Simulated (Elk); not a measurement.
Runs of Elk 11.2.3 (patched build) on Ga. The structure is tetragonal, space group I4/mmm (No. 139). The conventional cell has a = 2.769 Å, b = 2.769 Å, c = 4.622 Å, α = 90.00°, β = 90.00°, γ = 90.00°. Around Ga (site symmetry 4/mmm) lie 12 Ga at 2.77 to 3.03 Å. This isn't the form of Ga at room conditions, which is orthorhombic.

```csv
task,level,potentials or basis,spin,k mesh,tasks,gmaxvr,lmaxapw,nempty,spinpol,rgkmax,V0 of scaled cells (Å³/atom),B0 (GPa)
equation of state,PBEsol+D3,APW+lo converged,off,13 × 13 × 13,-,20,10,8,-,10,17.13,68
equation of state,PBEsol+D3(BJ),APW+lo converged,off,13 × 13 × 13,-,20,10,8,-,10,16.84,(b)
equation of state,PBEsol+D4,APW+lo converged,off,13 × 13 × 13,-,20,10,8,-,10,(a),72
equation of state,PBEsol,APW+lo converged,off,13 × 13 × 13,-,20,10,8,-,10,17.64,62
```

Alike in all rows: cell as given; smearing fermi-dirac 0.05 eV.

**Question.** Fill in the values left out.

**Answer.** (a) 16.96; (b) 73.

Caveats: the cell was scaled at fixed shape and fractional positions, which overstates the stiffness of a crystal with free parameters, most of all of layers and chains.

The PBEsol+D3 equation of state behind this needed 3.8 min on 4 threads of Arm Neoverse N1. The host was shared, so the time is rough.
